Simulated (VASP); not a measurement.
# Find the fault: SnSe₂, optical spectrum of independent particles

SnSe₂, P-3m1 (no. 164), 3 atoms in the cell. PBEsol, independent-particle dielectric function; PAW potentials Sn_d, Se (PBE set).

The run ends normally, but its results are wrong: ε at zero frequency, electronic 10.21 in place of 12.44; spectrum (imaginary part of ε) off by up to 53 % of the largest value.

The input:

INCAR.step1:
```
SYSTEM = SnSe2
EDIFF = 1E-7
ENCUT = 270
GGA = PS
ISMEAR = 0
KPAR = 4
LASPH = .True.
LCHARG = .True.
LWAVE = .False.
PREC = Accurate
SIGMA = 0.02
```

INCAR.step2:
```
SYSTEM = SnSe2
ALGO = Normal
CSHIFT = 1.5
EDIFF = 1E-6
ENCUT = 270
GGA = PS
ICHARG = 11
ISMEAR = 0
KPAR = 4
LASPH = .True.
LCHARG = .False.
LOPTICS = .True.
LWAVE = .False.
NBANDS = 23
NEDOS = 2000
PREC = Accurate
SIGMA = 0.05
```

KPOINTS.step1:
```
k-points
0
Gamma
  8 8 5
```

KPOINTS.step2:
```
Automatic mesh
0
Gamma
  8 8 5
  0 0 0
```

POSCAR:
```
SnSe2
1.0
    3.8110000000      0.0000000000      0.0000000000
   -1.9055000000      3.3004228138      0.0000000000
    0.0000000000      0.0000000000      6.1360000000
Sn Se
1 2
Direct
    0.0000000000      0.0000000000      0.0000000000
    0.6666666667      0.3333333333      0.7510000000
    0.3333333333      0.6666666667      0.2490000000
```

Commands (each step's output is kept before the next begins):
```
cat potpaw_PBE.64/Sn_d/POTCAR potpaw_PBE.64/Se/POTCAR > POTCAR
cp INCAR.step1 INCAR
cp KPOINTS.step1 KPOINTS
mpirun -np 4 vasp_std > vasp.out
cp INCAR.step2 INCAR
cp KPOINTS.step2 KPOINTS
mpirun -np 4 vasp_std > vasp.out
```

## Answer

Cause: complex shift far too wide. CSHIFT broadens the dielectric function.

Changes that mend it:
```
(step 2)
- CSHIFT = 1.5
+ CSHIFT = 0.1
```

The working inputs serve as the yardstick here. Their own meshes and cutoffs needn't be converged.

Time and hardware: 3 timed runs behind this (inputs of 3 atoms) took 12 s to 12 min of wall time each, on 4 MPI ranks of AMD EPYC 7R43 (Zen 3). Of these: PBEsol relaxation, 12 min. The hosts were shared with other jobs, which can slow a run.
